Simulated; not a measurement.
A plane-wave DFT run (scalar-relativistic PAW potentials unless the input names others): input and command.

```yaml
crystal:
  lattice:
    - [2.8584224397, 0.0, 0.0]
    - [0.0, 2.8584224397, 0.0]
    - [0.0, 0.0, 2.9798846941]
  atoms:
    - { symbol: Al, position: [0.5, 0.5, 0.5] }
    - { symbol: Ni, position: [0.0, 0.0, 0.0] }
basis:
  ecutwfc: 420
kpoints:
  mp_grid: { grid: [18, 18, 18] }
hamiltonian:
  xc: lda+u
scf:
  occupations: { method: gaussian, width: 0.1 }
  max_iter: 80
output:
  forces: true
  eigenvalues: true
  stress: true
```

```bash
dft run input.yaml --threads 1 --pin off --max-ram 2560MiB --backend cpu --events-out ev --progress --plain --runs-dir out
```

Q: What will the program do with this input?

A: The program refuses it, because of an unknown functional (hamiltonian.xc: "pbe" → "lda+u"). With the sound run's settings it is accepted.

Abridged log:
```
Error: YAML parse error: error: line 14 column 7: hamiltonian.xc: unknown variant `lda+u`, expected one of `lda`, `lda-pw`, `pw92`, `pbe`, `pbesol`, `rpbe`, `revpbe`, `blyp`, `pbe0`, `revpbe0`, `b3lyp`, `b3lyp5`, `hse06`, `wpbeh`, `hiss`, `lc_wpbe`, `cam_b3lyp`, `hf`, `r2scan`, `r2scanh`, `r2scan0`, `r2scan50`
  --> <input>:14:7
   |
12 |   mp_grid: { grid: [18, 18, 18] }
13 | hamiltonian:
14 |   xc: lda+u
   |       ^ hamiltonian.xc: unknown variant `lda+u`, expected one of `lda`, `lda-pw`, `pw92`, `pbe`, `pbesol`, `rpbe`, `revpbe`, `blyp`, `pbe0`, `revpbe0`, `b3lyp`, `b3lyp5`, `hse06`, `wpbeh`, `hiss`, `lc_wpbe`, `cam_b3lyp`, `hf`, `r2scan`, `r2scanh`, `r2scan0`, `r2scan50`
15 | scf:
16 |   occupations: { method: gaussian, width: 0.1 }
   |
```